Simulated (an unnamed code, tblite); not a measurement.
## A script for Li3Sb (GFN1-xTB)

These are simulated results from tblite 0.8.0, not measurements. The cell began as a measured structure and was relaxed with r2SCAN in plane waves (unnamed code). All runs are without spin polarisation.

Space group Fm-3m (No. 225), cubic; conventional cell a = 6.543 Å, 17.51 Å³ an atom. Li is surrounded by 4 Li at 2.83 Å and 4 Sb at 2.83 Å; Li is surrounded by 8 Li at 2.83 Å and 6 Sb at 3.27 Å; Sb is surrounded by 14 Li at 2.83–3.27 Å.

tblite solves periodic systems at the zone centre alone, so the script builds a cluster of 2×2×2 conventional cells (128 atoms), which folds in a coarse mesh of k points.

run.py reads:

```python
import json
from ase import Atoms
from ase.build import make_supercell
from ase.units import Bohr, GPa, Hartree
from tblite.interface import Calculator

atoms = Atoms(['Li', 'Li', 'Li', 'Sb'],
              cell=[[0.0, 3.271463, 3.271463], [3.271463, 0.0, 3.271463], [3.271463, 3.271463, -0.0]],
              scaled_positions=[[0.25, 0.25, 0.25], [0.75, 0.75, 0.75], [0.5, 0.5, 0.5], [0.0, -0.0, -0.0]],
              pbc=True)
cluster = make_supercell(atoms, [[-2, 2, 2], [2, -2, 2], [2, 2, -2]])
calc = Calculator('GFN1-xTB', cluster.numbers, cluster.positions / Bohr, lattice=cluster.cell[:] / Bohr, periodic=cluster.pbc)
calc.set('temperature', 0.02 / Hartree)
calc.set('max-iter', 150)
res = calc.singlepoint()
levels = res.get('orbital-energies') * Hartree
nv = round(res.get('orbital-occupations').sum() / 2)
cells = len(cluster) // len(atoms)
out = {'energy_per_cell': res.get('energy') * Hartree / cells, 'homo': levels[nv - 1], 'lumo': levels[nv],
       'stress': (-res.get('virial') * Hartree / cluster.get_volume() / GPa).tolist(), 'charges': res.get('charges')[:len(atoms)].tolist(), 'electrons': 2 * nv / cells}
json.dump(out, open('results.json', 'w'))
for key, value in out.items():
    print(key, value)
```

Command: `python run.py`.

Output:

```
------------------------------------------------------------
  cycle        total energy    energy error   density error
------------------------------------------------------------
      1     -119.3181701084  -1.1878292E+02   6.9216202E-01
      2     -116.7211683461   2.5970018E+00   4.9458523E-01
      3     -114.1908508775   2.5303175E+00   4.1378521E-01
      4     -121.5685080356  -7.3776572E+00   2.5185589E-02
      5     -121.6152026671  -4.6694632E-02   1.7262378E-03
      6     -121.6147772752   4.2539198E-04   2.4488492E-03
      7     -121.6150483183  -2.7104312E-04   1.4468888E-03
      8     -121.6152052286  -1.5691034E-04   3.6315289E-04
      9     -121.6152095729  -4.3442599E-06   1.8661957E-04
     10     -121.6152102367  -6.6379117E-07   1.4154418E-04
     11     -121.6152110856  -8.4889113E-07   1.5613438E-05
------------------------------------------------------------

energy_per_cell -103.41620172763285
homo -4.896665135456578
lumo -4.783829695318333
stress [[-3.695579056250733, 9.395055458528836e-07, 9.395061044650887e-07], [9.395055459099289e-07, -3.6955790562495845, 9.395056633389189e-07], [9.395061044374941e-07, 9.395056634050595e-07, -3.695579056250052]]
charges [0.004177748646402413, 0.00417166774858202, 0.007686149173281143, -0.016006858847627647]
electrons 8.0
```

The cycle table is in hartree for the whole cluster, and the lines after it are in eV (the energy for one cell). The printed stress is in GPa and positive in compression, and the pressure is its mean diagonal.

GFN1-xTB gives a gap of 0.11 eV. On the same cell, plane-wave PBE (unnamed code, 8×8×8 k points and the special points) gives a gap of 0.71 eV and r2SCAN a gap of 1.10 eV; on shared hosts these took about 2.4 and 6 core-seconds on the 4-atom cell. Spin-orbit coupling, left out in all these runs, can cut or reorder the gap by tenths of an eV, up to about 1 eV with Pb or Bi. xTB was fitted to molecules, so gaps, charges and pressures of solids can be far off, and the gap also depends on the size of the cluster.

The same script was run on cells scaled at fixed shape and fractional coordinates:

| volume (Å³/atom) | energy (meV/atom) | pressure (GPa, positive in compression) | gap (eV) |
| --- | --- | --- | --- |
| 15.41 | -22.9 | 1.00 | 0.86 |
| 16.46 | -19.1 | -1.92 | 0.44 |
| 17.51 | 0.0 | -3.70 | 0.11 |
| 18.56 | 26.4 | -4.35 | 0.00 |
| 19.61 | 57.9 | -5.17 | 0.00 |

A Birch-Murnaghan fit puts the minimum at 15.70 Å³/atom, 10.3 % below the given cell, with a bulk modulus of 48 GPa at fixed shape.

xTB was fitted mostly to molecules, and a small cluster samples few k points, so gaps, pressures and kinks along a curve can be far from a solid's.

Spin-orbit coupling is left out, which matters wherever the heavy atoms make up the band edges.
